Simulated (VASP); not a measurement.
Wanted: the native input for a VASP 6.6.1 run.

```yaml
Task: single point
Functional: PBEsol
Dispersion: D4
Potentials_or_basis: VASP PAW PBE potentials, release 64 (Ti_sv, Pd)
Cutoff: 520 eV
k_mesh: 8 × 8 × 8
Occupations: fermi-dirac, width 0.15 eV
Spin: no spin polarisation
Dipole_correction: no
Further_INCAR_settings: ALGO = Normal; EDIFF = 1e-06; NBANDS = 18
```

The structure of TiPd lies in POSCAR:

```
TiPd
1.0
    3.1800000000      0.0000000000      0.0000000000
    0.0000000000      3.1800000000      0.0000000000
    0.0000000000      0.0000000000      3.1800000000
Ti Pd
1 1
Direct
    0.5000000000      0.5000000000      0.5000000000
    0.0000000000      0.0157232704      0.0000000000
```

The input as run:

INCAR

```
SYSTEM = TiPd
PREC = Accurate
ENCUT = 520
EDIFF = 1E-6
ISMEAR = -1
SIGMA = 0.15
LREAL = .FALSE.
LASPH = .TRUE.
NELM = 100
ALGO = Normal
ISIF = 2
LWAVE = .FALSE.
LCHARG = .TRUE.
GGA = PS
IVDW = 13
LELF = .TRUE.
LVHAR = .TRUE.
NBANDS = 18
```

KPOINTS

```
Automatic mesh
0
G
  8 8 8
  0 0 0
```

Potentials or basis: VASP PAW PBE potentials, release 64 (Ti_sv, Pd).

Run with:

```bash
$ cat potpaw_PBE.64/Ti_sv/POTCAR potpaw_PBE.64/Pd/POTCAR > POTCAR
$ mpirun -np 1 vasp_std > vasp.out
```

Results of the run:

```
Pressure                   : -8.1 GPa
Largest force              : 0.134 eV/Å
Band gap on the k mesh     : none (metal or under the smearing width)
Dispersion energy per atom : -0.187 eV
```

Caveat: the PAW data sets were made with another functional, which shifts forces and pressure a little; pairwise dispersion overbinds metals, which lowers pressure and volume.

Wall time 21 s on 1 thread of Intel(R) Xeon(R) Platinum 8259CL CPU @ 2.50GHz (Skylake/Cascade Lake) (shared host), peak memory 0.17 GiB.
